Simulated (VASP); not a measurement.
Runs of VASP 6.6.1 on RbCl. The structure is cubic, space group Pm-3m (No. 221). Conventional cell: a = 3.742 Å, b = 3.742 Å, c = 3.742 Å, α = 90.00°, β = 90.00°, γ = 90.00°. Around Rb (site symmetry m-3m) lie 8 Cl at 3.24 Å. Cl (site symmetry m-3m) is surrounded by 8 Rb at 3.24 Å. Measurements of this composition are mostly on another form, of space group No. 225.

```csv
task,cell,gap on the mesh (eV),pressure (GPa)
electric field gradients,"volume scaled by 0.9405, crystal datasets",6.01,(a)
single point,volume scaled by 0.98,5.90,6.4
electric field gradients,"volume scaled by 0.98, PAW files",5.90,6.4
single point,as given,5.77,5.5
```

Alike in all rows: level PBE; potentials or basis VASP PAW PBE potentials, release 64 (Rb_sv, Cl); no spin polarisation; k mesh 7 × 7 × 7; cutoff (eV) 520; smearing fermi-dirac 0.02 eV.

Question: Estimate the missing entries.

Answer: (a) 8.4.

Caveats: an odd mesh through Γ misses points on the zone boundary, where band edges often lie.

A k mesh can miss the band edges, and the runs leave out spin-orbit coupling on Rb.

Timing: 4 timed runs behind this (inputs of 2 atoms) took 21 to 49 s of wall time each, on one MPI rank of Intel Xeon Platinum 8175M (Skylake/Cascade Lake). Launch command: `mpirun -np 1 vasp_std > vasp.out`. The hosts were shared, so the times are rough.
